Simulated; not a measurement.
A (001) slab of Zr$_{3}$O (P6_322 (No. 182)), 13 planes, outer planes O (top) and O (bottom), with 25 atoms (Zr18O7) in a surface cell of A = 27.649 Å², as cut from the bulk:

```xyz
25
Lattice="5.6503 0.0000 0.0000 -2.8252 4.8933 0.0000 0.0000 0.0000 30.6461" Properties=species:S:1:pos:R:3 pbc="T T T"
O     0.0000    3.2622    7.5000
Zr    3.7328    0.0000    8.8038
Zr   -1.8664    3.2327    8.8038
Zr    0.9588    1.6606    8.8038
O     2.8252    1.6311   10.1077
Zr   -0.9588    1.6606   11.4115
Zr    1.8664    3.2327   11.4115
Zr    1.9175    0.0000   11.4115
O     0.0000    3.2622   12.7154
Zr    3.7328    0.0000   14.0192
Zr   -1.8664    3.2327   14.0192
Zr    0.9588    1.6606   14.0192
O     2.8252    1.6311   15.3230
Zr   -0.9588    1.6606   16.6269
Zr    1.8664    3.2327   16.6269
Zr    1.9175    0.0000   16.6269
O     0.0000    3.2622   17.9307
Zr    3.7328    0.0000   19.2345
Zr   -1.8664    3.2327   19.2345
Zr    0.9588    1.6606   19.2345
O     2.8252    1.6311   20.5384
Zr   -0.9588    1.6606   21.8422
Zr    1.8664    3.2327   21.8422
Zr    1.9175    0.0000   21.8422
O     0.0000    3.2622   23.1461
```

All numbers below come from DFT PBE, scalar-relativistic, plane waves, PAW. Cutoff 420 eV; k points 6×6×1 on the computed 25-atom cell (Γ-centred); Gaussian smearing, width 0.10 eV; no spin polarisation. The cell repeats along c with a dipole correction in the vacuum.

The relaxed slab holds 6 formula units of Zr3O and 1 further O. Against those formula units in the bulk and the further O in its standard state it lies -0.157 eV higher. The formation energy of Zr3O from the standard states is -5.551 eV a formula unit (uncorrected, no zero-point or thermal terms).

(1) Over what range can the chemical potential of O vary, and what is the surface energy at both ends?

(2) How does its energy depend on growth conditions?

Results:

(1) In contact with the bulk, μ(O) + 3μ(Zr) is fixed. With Δμ counted from the standard states, Δμ(O) ≤ 0 keeps elemental O from forming, and Δμ(Zr) ≤ 0 requires Δμ(O) ≥ ΔH = -5.551 eV. Other compounds of O and Zr can narrow this range. Then γ, the mean of both faces, = [-0.157 eV − 1.00·Δμ(O)]/(2A). At the O-rich end (Δμ = 0): -0.157/(2 × 27.649) × 16.02 = -0.05 J/m². At the O-poor end: (-0.157 + 5.551)/(2 × 27.649) × 16.02 = 1.56 J/m².

(2) It carries an excess of O, so its energy falls by 0.29 J/m² for each eV that μ(O) rises: O-rich conditions lower it; whether it appears depends on the other terminations. A negative value at that end means that the bulk would rather take up more of this element, so other phases of the binary must be checked.

The fall from 1.56 to -0.05 J/m² reflects the reservoir that supplies the excess oxygen, not a change in the surface itself. Relative to O₂, forming strong, largely ionic Zr–O bonds pays for creating both faces. Relative to oxygen already bound in the suboxide, that gain disappears and the cost of the broken bonding remains. In the bulk, O occupies octahedral interstices between Zr planes. In the outermost plane it keeps Zr neighbours on only one side, and metallic Zr–Zr bonding across the cut is lost as well.

The negative value is therefore no evidence that Zr₃O would cleave spontaneously. ZrO₂ is so stable that a metal-rich suboxide should oxidise long before equilibrium with O₂ is reached, so the relevant surface energy probably lies close to the O-poor value. Oxygen on close-packed Zr surfaces also tends to move into subsurface octahedral sites, which suggests that a Zr-covered face with O beneath it would be a serious competitor. The relaxed slab does not show whether a barrier keeps the outer O in place.

Run times: 6 of the runs behind this (inputs of 2 to 25 atoms) needed 10 s to 3.7 min of wall time each (median 35 s), on 1 to 4 threads of various AMD EPYC, Arm Neoverse and Intel Xeon processors (where recorded). Among them: PBE single point (2 runs, 8 to 25 atoms), 10 to 30 s each on 2 to 4 threads; PBE relaxation (25 atoms), 2.8 min on 4 threads; PBE cell relaxation (8 atoms), 3.7 min on 2 threads. Launch command of the longest: `dft run input.yaml --threads 2 --pin off --max-ram 5120MiB --backend cpu --events-out ev --progress --plain --runs-dir out`. This isn't a like-for-like benchmark. Some hosts were shared with other jobs. The program was a development build.
